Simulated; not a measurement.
**FeO2: equation of state with LDA**

The system is FeO2.

```xyz
3
Lattice="1.4959 0.8636 4.9211 -1.4959 0.8636 4.9211 0.0000 -1.7273 4.9211" Properties=species:S:1:pos:R:3 pbc="T T T"
Fe    0.0000    0.0000    7.3817
O     0.0000    0.0000    3.4264
O     0.0000    0.0000   11.3371
```

The cell comes from a database or a generator and needn't be the stable form of this composition.

```json
{
  "Program": "unnamed code",
  "Task": "equation of state",
  "Functional": "LDA",
  "Potentials or basis": "all-electron LAPW, scalar-relativistic",
  "Basis error allowed": "0.002 eV/atom",
  "k mesh": "10 × 10 × 10",
  "Occupations": "fermi-dirac, width 0.05 eV",
  "Spin": "collinear spin, ferromagnetic start",
  "Starting moments": "[3.0, 0.0, 0.0] μB"
}
```

- Equilibrium volume: outside the volumes run

Energy against volume, from the lowest point:
```tsv
volume (Å³/atom)	energy (meV/atom)
11.952	0.00
12.206	39.61
12.461	82.42
12.715	127.98
12.969	175.89
13.224	225.80
13.478	277.38
```

All runs of the series together: 3.2 min on 4 threads of Arm Neoverse V1, on a shared host.
